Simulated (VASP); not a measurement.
The system is TaP.

```
Ta P
1.0
    -1.66250    1.66250    5.70070
     1.66250   -1.66250    5.70070
     1.66250    1.66250   -5.70070
Ta P
2 2
Direct
  0.74958 0.24958 0.50000
  0.99958 0.99958 0.00000
  0.16642 0.66642 0.50000
  0.41642 0.41642 0.00000
```

The cell is a database's computed one.

| Quantity | Value |
| --- | --- |
| Program | VASP 6.6.1 |
| Task | relaxation of cell and atoms |
| Functional | LDA |
| Potentials or basis | VASP PAW LDA potentials, release 64 (Ta_pv, P) |
| Cutoff | 600 eV |
| k mesh | 16 × 16 × 16 |
| Occupations | methfessel-paxton, width 0.1 eV |
| Spin | no spin polarisation |

At the start: pressure -7.2 GPa; volume 15.76 Å³/atom.

**Question.** Where does the relaxation end?

**Answer.** Over 11 steps the energy falls by 12.6 meV/atom and the volume is 15.22 Å³/atom (-3.4 %); space group I4_1md (No. 109, to 0.05 Å).

The path:
```
step  energy change (eV)  largest force (eV/Å)  pressure (GPa)  volume (Å³)
   1              0.0000                0.0120           -7.25        63.02
   2              0.1827                0.0532           18.94        56.74
   3             -0.0490                0.0234           -0.17        60.97
   4             -0.0491                0.0236           -0.06        60.93
   5             -0.0491                0.0239            0.10        60.89
   6             -0.0501                0.0349            0.13        60.85
   7             -0.0501                0.0379            0.14        60.85
   8             -0.0502                0.0108           -0.24        60.95
   9             -0.0503                0.0092           -0.12        60.90
  10             -0.0502                0.0139            0.12        60.85
  11             -0.0503                0.0001            0.01        60.88
```

Final structure:
```
Ta P
1.0
    -1.64725    1.64725    5.60925
     1.64725   -1.64725    5.60925
     1.64725    1.64725   -5.60925
Ta P
2 2
Cartesian
  0.0000 1.6472 2.7971
  0.0000 0.0000 11.2110
  1.6472 0.0000 1.8698
  0.0000 0.0000 4.6744
```

The LDA cell relaxation behind this (4 atoms in its input) took 42 min of wall time on 2 MPI ranks of Intel Xeon Platinum 8488C (Sapphire Rapids). Command: `mpirun -np 2 vasp_std > vasp.out`. The host was shared with other jobs.
